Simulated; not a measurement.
# EuMg (Pm-3m): the volume from the results

The reference geometry is a structure from the Materials Project; nothing is relaxed.

Settings: PBE, 8×8×8 k mesh, Fermi–Dirac smearing of 0.05 eV. PAW means the program on its default frozen-core files. Site moments are integrated in spheres about the atoms.

The run was typed so:

```yaml
crystal:
  lattice:
    - [4.04133276, 0.0, 0.0]
    - [0.0, 4.04133276, 0.0]
    - [0.0, 0.0, 4.04133276]
  atoms:
    - { symbol: Eu, position: [0.5, 0.5, 0.5], spin: 7.0 }
    - { symbol: Mg, position: [0.0, 0.0, 0.0] }
magnetization:
  spin_polarized: true
kpoints:
  mp_grid: { grid: [8, 8, 8] }
scf:
  occupations: { method: fermi_dirac, width: 0.05 }
hamiltonian:
  xc: pbe
  pseudopotentials: { kind: paw }
output:
  forces: true
  stress: true
  eigenvalues: true
  populations: true
```

Command: `dft run input.yaml --threads 1 --pin off --max-ram 3072MiB --backend cpu --events-out ev --progress --plain --runs-dir out`

The cell is scaled evenly, and every run starts from the same moments. Some of the runs:

```
V/V₀  cell moment (μB)  largest site moment (μB)  F − F(V₀) (meV/atom)  pressure (GPa)
 0.8              7.23                      6.83                   101             6.7
 0.9              7.23                      6.87                    14             2.2
 1.1              7.29                      6.94                    29            -2.2
```

Another run of the series gave cell moment (μB) = 7.34, largest site moment (μB) = 6.98, F − F(V₀) (meV/atom) = 72, pressure (GPa) = -3.0. At which V/V₀ was it made?
A. 0.85
B. 1.05
C. 1.18
D. 0.95
E. 0.72

C. V/V₀ = 1.18.

Another run of the series gave cell moment (μB) = 7.21, largest site moment (μB) = 6.79, F − F(V₀) (meV/atom) = 257, pressure (GPa) = 12.6. At which V/V₀ was it made?
A. 1.18
B. 0.85
C. 0.72
D. 1.05
E. 0.95

C. V/V₀ = 0.72.

The whole series:

```
V/V₀  cell moment (μB)  largest site moment (μB)  F − F(V₀) (meV/atom)  pressure (GPa)
0.72              7.21                      6.79                   257            12.6
 0.8              7.23                      6.83                   101             6.7
0.85              7.24                      6.85                    46             4.1
 0.9              7.23                      6.87                    14             2.2
0.95              7.23                      6.88                     0             0.6
   1              7.24                      6.90                     0            -0.5
1.05              7.26                      6.92                    10            -1.5
 1.1              7.29                      6.94                    29            -2.2
1.18              7.34                      6.98                    72            -3.0
```

Without U a semilocal functional puts the f levels too near the Fermi level, which can change moments and the order of magnetic states; site and cell moments are spin moments. Under strong compression frozen cores are worth checking against an all-electron run. Spin–orbit coupling is left out although heavy atoms are present. With open f shells a run can end in a state that isn't the lowest. These are results for the start and cell typed. The real compound can order otherwise, in a larger cell, or not at all, since semilocal functionals at zero temperature often overstate magnetism.

Timing: 9 timed runs behind this (inputs of 2 atoms) took 8.9 to 14 s of wall time each (median 12 s), on one thread of Arm Neoverse V1. The hosts were shared, so the times are rough. The program was a development build.
